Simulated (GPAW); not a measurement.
The system is SiC (Moissanite 3C).

```
CELL_PARAMETERS angstrom
0.00000 2.17900 2.17900
2.17900 0.00000 2.17900
2.17900 2.17900 0.00000
ATOMIC_POSITIONS crystal
Si 0.00000 0.00000 0.00000
C 0.75000 0.75000 0.75000
```

Base run:

| Property | Result |
| --- | --- |
| Program | GPAW 26.7.0 |
| Functional | M06-L |
| Potentials or basis | GPAW PAW data sets (gpaw-data 1.2.1) |
| Cutoff | 800 eV |
| Basis | pw |
| k mesh | 10 × 10 × 10 |
| Occupations | fermi-dirac, width 0.05 eV |
| Spin | no spin polarisation |

Its results: band gap on the k mesh 1.45 eV, indirect (least direct gap 4.78 eV); pressure -3.6 GPa.

Q: After a change of settings the same cell gave: band gap on the k mesh 1.35 eV, indirect (least direct gap 4.54 eV); pressure 4.5 GPa. Which change was it?
A. functional from M06-L to revPBE; potentials or basis from GPAW PAW data sets (gpaw-data 1.2.1) to the program's PAW data sets (release 1.2.1) made for this functional
B. functional from M06-L to PBE; occupations from fermi-dirac, width 0.05 eV to gaussian, width 0.028 eV
C. functional from M06-L to OLYP; potentials or basis from GPAW PAW data sets (gpaw-data 1.2.1) to PAW data sets generated in the run's folder for this functional
D. functional from M06-L to r2SCAN; band points from 80 to 60

A: B.

Caveats: the PAW data sets were made with another functional, which shifts forces and pressure a little (some runs).

Not every run made on this cell is shown here.

Run times: 8 timed runs behind this (inputs of 2 atoms) needed 9.6 s to 2 min of wall time each (median 29 s), on one thread of various Arm Neoverse and Intel Xeon processors. For example: PBE single point, 9.6 s; revPBE band structure, 29 s; OLYP band structure, 29 s; r2SCAN band structure, 38 s; M06-L band structure, 2 min. This isn't a like-for-like benchmark. The hosts were shared, so the times are rough.
